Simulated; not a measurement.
An input and the part of its output that reports the observables at the nuclei.

The cell is a computed structure from the Materials Project (it need not be an observed phase).

```yaml
crystal:
  lattice:
    - [4.9389048056, 0.0, 0.0]
    - [0.1345491764, 8.3453360826, 0.0]
    - [0.0675217786, 3.9185192812, 11.4732111576]
  atoms:
    - { symbol: K, position: [0.74262019, 0.58689729, 0.34763645] }
    - { symbol: K, position: [0.25737981, 0.41310271, 0.65236355] }
    - { symbol: K, position: [0.23661556, 0.93581064, 0.13875617] }
    - { symbol: K, position: [0.76338444, 0.06418936, 0.86124383] }
    - { symbol: Si, position: [0.71610428, 0.18366377, 0.55401099] }
    - { symbol: Si, position: [0.20507994, 0.44230051, 0.14603894] }
    - { symbol: Si, position: [0.21071477, 0.1995571, 0.39932196] }
    - { symbol: Si, position: [0.28389572, 0.81633623, 0.44598901] }
    - { symbol: Si, position: [0.78928523, 0.8004429, 0.60067804] }
    - { symbol: Si, position: [0.79492006, 0.55769949, 0.85396106] }
    - { symbol: Si, position: [0.70634779, 0.67091696, 0.06308309] }
    - { symbol: Si, position: [0.29365221, 0.32908304, 0.93691691] }
    - { symbol: O, position: [0.71421832, 0.65099088, 0.71905485] }
    - { symbol: O, position: [0.90186625, 0.22964322, 0.43442641] }
    - { symbol: O, position: [0.39403142, 0.60462689, 0.09273529] }
    - { symbol: O, position: [0.28578168, 0.34900912, 0.28094515] }
    - { symbol: O, position: [0.40377729, 0.2116323, 0.50329452] }
    - { symbol: O, position: [0.09813375, 0.77035678, 0.56557359] }
    - { symbol: O, position: [0.59622271, 0.7883677, 0.49670548] }
    - { symbol: O, position: [0.7595477, 0.69189513, 0.92460245] }
    - { symbol: O, position: [0.60596858, 0.39537311, 0.90726471] }
    - { symbol: O, position: [0.2404523, 0.30810487, 0.07539755] }
    - { symbol: O, position: [0.8934795, 0.50751552, 0.14071001] }
    - { symbol: O, position: [0.24331185, 0.01999664, 0.37641828] }
    - { symbol: O, position: [0.1065205, 0.49248448, 0.85928999] }
    - { symbol: O, position: [0.76812498, 0.29546828, 0.63306783] }
    - { symbol: O, position: [0.75668815, 0.98000336, 0.62358172] }
    - { symbol: O, position: [0.23187502, 0.70453172, 0.36693217] }
    - { symbol: O, position: [0.24894555, 0.16262812, 0.90733696] }
    - { symbol: O, position: [0.75105445, 0.83737188, 0.09266304] }
kpoints:
  mp_grid: { grid: [5, 3, 2] }
scf:
  occupations: { method: fermi_dirac, width: 0.02 }
hamiltonian:
  xc: pbe
  pseudopotentials: { kind: paw }
output:
  forces: true
  stress: true
  populations: true
  efg:
    quadrupole_moments_barn: { K: 0.0603, O: -0.02558 }
    contact_densities: true
```

```sh
dft run input.yaml --threads 1 --pin off --max-ram 2560MiB --backend cpu --events-out ev --progress --plain --runs-dir out
```

Of the output, the block on the nuclei alone is shown; the set-up, the SCF iterations, energies, forces and stress are cut. One atom of each set with nearly equal values is shown.

```
--- PAW observables at the nuclei: V_zz in 10²¹ V/m², potentials from the cell's mean, atoms counted from 1 ---
  atom   1  K  V_zz =    -2.438357   η = 0.6980   by run symmetry: allowed   C_q = -3.5552 MHz
            electrostatic potential = -2064.050711 V   contact ρ = 34766.762356 e/Å³
  atom   3  K  V_zz =    +1.986990   η = 0.1212   by run symmetry: allowed   C_q = +2.8971 MHz
            electrostatic potential = -2064.499210 V   contact ρ = 34766.810948 e/Å³
  atom   5  Si V_zz =    -5.040517   η = 0.0598   by run symmetry: allowed
            electrostatic potential = -1354.856756 V   contact ρ = 12802.461748 e/Å³
  atom   6  Si V_zz =    -0.453952   η = 0.5587   by run symmetry: allowed
            electrostatic potential = -1354.039200 V   contact ρ = 12801.679717 e/Å³
  atom   7  Si V_zz =    -0.349540   η = 0.5168   by run symmetry: allowed
            electrostatic potential = -1353.971331 V   contact ρ = 12801.620868 e/Å³
  atom  11  Si V_zz =    -5.049350   η = 0.1051   by run symmetry: allowed
            electrostatic potential = -1354.953408 V   contact ρ = 12802.522264 e/Å³
  atom  13  O  V_zz =    +9.032668   η = 0.2797   by run symmetry: allowed   C_q = -5.5869 MHz
            electrostatic potential = -618.032072 V   contact ρ = 2153.513157 e/Å³
  atom  14  O  V_zz =    +8.367592   η = 0.3038   by run symmetry: allowed   C_q = -5.1755 MHz
            electrostatic potential = -618.240882 V   contact ρ = 2154.103447 e/Å³
  atom  15  O  V_zz =    +8.758309   η = 0.1430   by run symmetry: allowed   C_q = -5.4172 MHz
            electrostatic potential = -618.354476 V   contact ρ = 2153.798911 e/Å³
  atom  17  O  V_zz =    +8.609864   η = 0.1581   by run symmetry: allowed   C_q = -5.3254 MHz
            electrostatic potential = -618.219880 V   contact ρ = 2153.843289 e/Å³
  atom  20  O  V_zz =    +8.252499   η = 0.3728   by run symmetry: allowed   C_q = -5.1043 MHz
            electrostatic potential = -618.297161 V   contact ρ = 2154.261643 e/Å³
  atom  23  O  V_zz =    +8.498478   η = 0.2758   by run symmetry: allowed   C_q = -5.2565 MHz
            electrostatic potential = -618.323184 V   contact ρ = 2154.089021 e/Å³
  atom  24  O  V_zz =    +8.625309   η = 0.2385   by run symmetry: allowed   C_q = -5.3349 MHz
            electrostatic potential = -618.228128 V   contact ρ = 2153.993479 e/Å³
  atom  26  O  V_zz =    +3.695832   η = 0.1735   by run symmetry: allowed   C_q = -2.2860 MHz
            electrostatic potential = -620.305119 V   contact ρ = 2156.671412 e/Å³
  atom  29  O  V_zz =    +3.825422   η = 0.2693   by run symmetry: allowed   C_q = -2.3661 MHz
            electrostatic potential = -620.401063 V   contact ρ = 2156.648574 e/Å³
```

The run took 96 s of wall time (96 s of CPU time) and 1.1 GiB at its peak, on 1 thread of Intel Xeon Platinum 8375C CPU @ 2.90GHz (Ice Lake) (x86_64; 16 cores open to the job, memory cap 2.5 GiB, no GPU), a shared host with a load of 0.7 a core.

The largest force is 0.5 eV/Å, so the atoms aren't at the calculated equilibrium and relaxing them would move these values.
